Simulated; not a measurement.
# NbAs2 (C2/m): equation of state

One table from this session's results is given with a row withheld; the runs are named, their logs left out.

Computed with an electronic-structure code (DFT PBE, scalar-relativistic, plane waves, PAW, unless a step's input says otherwise).

### The system as given

The structure is monoclinic, space group C2/m (No. 12). Conventional cell: a = 9.435 Å, b = 3.411 Å, c = 7.868 Å, α = 90.00°, β = 119.41°, γ = 90.00°. Nb (site symmetry m) is surrounded by 8 As at 2.68 to 2.76 Å and 1 Nb at 3.05 Å. As (site symmetry m) is surrounded by 5 Nb at 2.72 to 2.76 Å. As (site symmetry m) is surrounded by 1 As at 2.48 Å and 3 Nb at 2.68 to 2.69 Å.

As a file:

```cif
data_structure
_symmetry_space_group_name_H-M 'P 1'
_symmetry_Int_Tables_number 1
_cell_length_a 5.0163
_cell_length_b 5.0163
_cell_length_c 7.8677
_cell_angle_alpha 117.502
_cell_angle_beta 117.502
_cell_angle_gamma 39.748
_cell_volume 110.28
loop_
_atom_site_label
_atom_site_type_symbol
_atom_site_fract_x
_atom_site_fract_y
_atom_site_fract_z
_atom_site_occupancy
Nb1 Nb 0.15684 0.15684 0.19583 1
Nb2 Nb 0.84316 0.84316 0.80417 1
As1 As 0.40519 0.40519 0.10682 1
As2 As 0.59481 0.59481 0.89318 1
As3 As 0.85859 0.85859 0.47147 1
As4 As 0.14141 0.14141 0.52853 1
```

An earlier run at PBE left this cell at 18.380 Å³/atom and 0.00 GPa (12×12×6 mesh).

Volume factors to run: 0.980, 1.020, 0.960, 1.040.

Set-up of the first run:

Input file input.yaml:

```yaml
crystal:
  lattice:
    - [4.6858682406, -1.6938555831, -0.001675277]
    - [4.6858682406, 1.6938555831, -0.001675277]
    - [-3.8348875651, 0.0, 6.8093245137]
  atoms:
    - { symbol: Nb, position: [0.1568428421, 0.1568428421, 0.1958345968] }
    - { symbol: Nb, position: [0.8431571579, 0.8431571579, 0.8041654032] }
    - { symbol: As, position: [0.4051927404, 0.4051927404, 0.1068181563] }
    - { symbol: As, position: [0.5948072596, 0.5948072596, 0.8931818437] }
    - { symbol: As, position: [0.8585916425, 0.8585916425, 0.4714723436] }
    - { symbol: As, position: [0.1414083575, 0.1414083575, 0.5285276564] }
basis:
  ecutwfc: 420
  ecutrho_ratio: 4
kpoints:
  mp_grid: { grid: [12, 12, 6] }
hamiltonian:
  xc: pbe
scf:
  occupations: { method: gaussian, width: 0.05 }
output:
  forces: true
  stress: true
  eigenvalues: true
relax:
  f_tol: 0.01
  max_steps: 40
  cell: { stress_tol: 0.1, fix: [volume] }
```

Launch:

```console
$ dft run input.yaml --threads 4 --pin off --max-ram 10240MiB --backend cpu --events-out ev --progress --plain --runs-dir out
```

Among the steps run: Volume × 0.980; Scaling the volume by 1.020; At 0.960 of the relaxed volume; At 1.040 of the relaxed volume.

One of the session's tables, all rows but one given; the rest of the session is left out.

It belongs to the step «Energy and pressure against volume». 

```
volume (Å³/atom)  energy (meV/atom)  pressure (GPa)
          17.644              12.24            5.53
          18.012               2.95            2.62
          18.380               0.00            0.00
          18.747                  ?               ?
          19.115              10.57           -4.45
```

Q: Estimate the row for volume (Å³/atom) = 18.747 from the others.

Worked estimate for «energy (meV/atom)». A straight line through the neighbours (18.380, 0.00) and (19.115, 10.57) gives 0.00 + (10.57 − 0.00) × (18.747 − 18.380) / (19.115 − 18.380) = 5.28; a parabola fitted to 3 rows on both sides gives 2.54.

**Answer.** energy (meV/atom): 2.74; pressure (GPa): -2.35. In «energy (meV/atom)» the line misses by +2.54 and the parabola by -0.20.

Wall times with 6 atoms in the input, where recorded: PBE fixed-volume relaxation (4 runs), 3.1 to 4 min each; PBE single point, 3.7 min. They ran on 4 threads of Intel Xeon at 2.5 GHz (Skylake/Cascade Lake). Each time covers all that its run computed. The hosts were shared, so the times are rough. The program was a development build.
